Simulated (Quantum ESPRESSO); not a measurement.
A calculation with Quantum ESPRESSO 7.5 of TiAu (ASE script, structure typed inline):

File run.py:

```python
import numpy as np
from ase.calculators.espresso import Espresso, EspressoProfile
from ase import Atoms

atoms = Atoms(['Au', 'Ti'],
              cell=[[3.254, 0.0, 0.0], [0.0, 3.254, 0.0], [0.0, 0.0, 3.254]],
              scaled_positions=[[0.0, 0.0, 0.0], [0.5, 0.5, 0.5]],
              pbc=True)

input_data = {
    'control': {'calculation': 'scf', 'prefix': 'pwscf', 'outdir': './tmp', 'tprnfor': True, 'tstress': True, 'disk_io': 'nowf'},
    'system': {'ecutwfc': 60.0, 'ecutrho': 440.0, 'nbnd': 23, 'occupations': 'smearing', 'smearing': 'fd', 'degauss': 0.00367493},
    'electrons': {'conv_thr': 4e-10, 'electron_maxstep': 120, 'mixing_beta': 0.5},
}
pseudopotentials = {'Ti': 'ti_pbe_v1.4.uspp.F.UPF', 'Au': 'Au_ONCV_PBE-1.0.oncvpsp.upf'}
profile = EspressoProfile(command='pw.x', pseudo_dir='pseudo')
dft = Espresso(profile=profile, input_data=input_data, pseudopotentials=pseudopotentials, kpts=(8, 8, 8), koffset=(0, 0, 0))
atoms.calc = dft

print(f'energy {atoms.get_potential_energy():.8f} eV')
print('forces (eV/A)')
print(np.round(atoms.get_forces(), 6))
print('stress (eV/A^3, Voigt)')
print(np.round(atoms.get_stress(), 8))
print(f'Fermi level {dft.get_fermi_level():.4f} eV')
```

Potentials or basis: SSSP 1.3 efficiency PBE.

Launch:

```console
$ OMP_NUM_THREADS=1 python run.py
```

Measurements of this composition are mostly on another form, of space group No. 51.

Problem. Write the same calculation in another form: native input, structure typed inline.

Solution. As run:

pw.in

```
&CONTROL
  calculation = 'scf'
  prefix = 'pwscf'
  outdir = './tmp'
  pseudo_dir = './pseudo'
  tprnfor = .true.
  tstress = .true.
  disk_io = 'nowf'
/
&SYSTEM
  ibrav = 0
  nat = 2
  ntyp = 2
  ecutwfc = 60
  ecutrho = 440
  nbnd = 23
  occupations = 'smearing'
  smearing = 'fd'
  degauss = 0.00367493
/
&ELECTRONS
  conv_thr = 4d-10
  electron_maxstep = 120
  mixing_beta = 0.5
/
ATOMIC_SPECIES
Au   196.9666 Au_ONCV_PBE-1.0.oncvpsp.upf
Ti    47.8670 ti_pbe_v1.4.uspp.F.UPF
CELL_PARAMETERS angstrom
   3.2540000000    0.0000000000    0.0000000000
   0.0000000000    3.2540000000    0.0000000000
   0.0000000000    0.0000000000    3.2540000000
ATOMIC_POSITIONS crystal
Au     0.0000000000    0.0000000000    0.0000000000
Ti     0.5000000000    0.5000000000    0.5000000000
K_POINTS automatic
8 8 8 0 0 0
```

Potentials or basis: SSSP 1.3 efficiency PBE.

The run is started by

```bash
$ OMP_NUM_THREADS=1 pw.x -in pw.in > pw.out
```

Both were run:

|  | ASE script, structure typed inline | native input, structure typed inline |
| --- | --- | --- |
| Pressure | 0.8 GPa | 0.8 GPa |
| Band gap on the k mesh | none (metal or under the smearing width) | none (metal or under the smearing width) |

Keys that steer only the numerical path or the files written may differ.

Cost: of two timed runs behind this (PBE single point; inputs of 2 atoms), the shorter needed 28 s of wall time and the longer 29 s, on one thread of Arm Neoverse V2. The hosts were shared with other jobs.
